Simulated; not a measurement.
## YCuO$_{2}$: computed DOS

Space group R-3m:H (No. 166). a = 3.531 Å, b = 3.531 Å, c = 17.018 Å, α = 90.00°, β = 90.00°, γ = 120.00°
| atom | site | symmetry | x | y | z |
| --- | --- | --- | --- | --- | --- |
| Y | 3b | -3m | 0.6667 | 0.3333 | 0.8333 |
| Cu | 3a | -3m | 0.0000 | 0.0000 | 0.0000 |
| O | 6c | 3m | 0.3333 | 0.6667 | 0.7731 |

The runs use the primitive cell with vectors (1.765, 1.019, 5.673), (-1.765, 1.019, 5.673), (0.000, -2.038, 5.673) Å, to which the k mesh refers.

Structure from Materials Project entry mp-6972 (possibly hypothetical), not relaxed further.

Level of theory: DFT, PBEsol, all-electron LAPW, scalar-relativistic.

Sampling and basis: a Γ-centred 10×10×10 k mesh, Fermi–Dirac smearing of 0.03 eV, basis error target 1 meV/atom, no spin polarisation.

States per eV and cell, averaged over 0.4 eV, from -5.9 to 3.9 eV, with energies (bin centres) from the valence-band top; empty bins are left out. The partial columns, the largest 3 alone, are projections on Löwdin-orthogonalised atomic shells (those that the program's projection atoms carry: the occupied ones and, for some elements, an empty d or f shell; other empty shells have no column), summed over atoms of an element. Weights on diffuse s and p shells depend on that basis and aren't pure angular character.

```tsv
E (eV)	total	O 2p	Cu 3d	Y 4d
-5.8	0.33	0.21	0.04	0.05
-5.4	2.15	1.39	0.30	0.25
-5.0	2.51	1.66	0.40	0.22
-4.6	0.75	0.54	0.04	0.11
-4.2	4.91	3.46	0.53	0.63
-3.8	5.38	3.79	0.70	0.70
-3.4	4.24	3.22	0.47	0.30
-3.0	5.83	4.46	0.84	0.27
-2.6	3.61	2.90	0.41	0.14
-2.2	0.50	0.29	0.12	0.02
-1.8	0.70	0.12	0.36	0.03
-1.4	3.27	0.14	2.76	0.08
-1.0	7.48	0.12	7.18	0.04
-0.6	5.43	0.76	4.23	0.21
-0.2	7.91	1.76	5.54	0.17
2.6	0.13	0.01	0.01	0.06
3.0	1.81	0.21	0.18	0.54
3.4	2.87	0.41	0.34	0.61
3.8	0.19	0.03	0.02	0.04
```

**Question.** Which of the resolved shells contributes most in the top eV of the valence band?

**Answer.** Cu 3d, with 78 % of all states there; O 2p follows with 15 %.

**Question.** Where is the centre of the filled Cu 3d states between -13 eV and the top of the filled states?

**Answer.** -1.21 eV from the valence-band top.

Run time: the run behind this (4 atoms in its input) took 3.6 min of wall time on one thread (processor not recorded). The program was a development build.
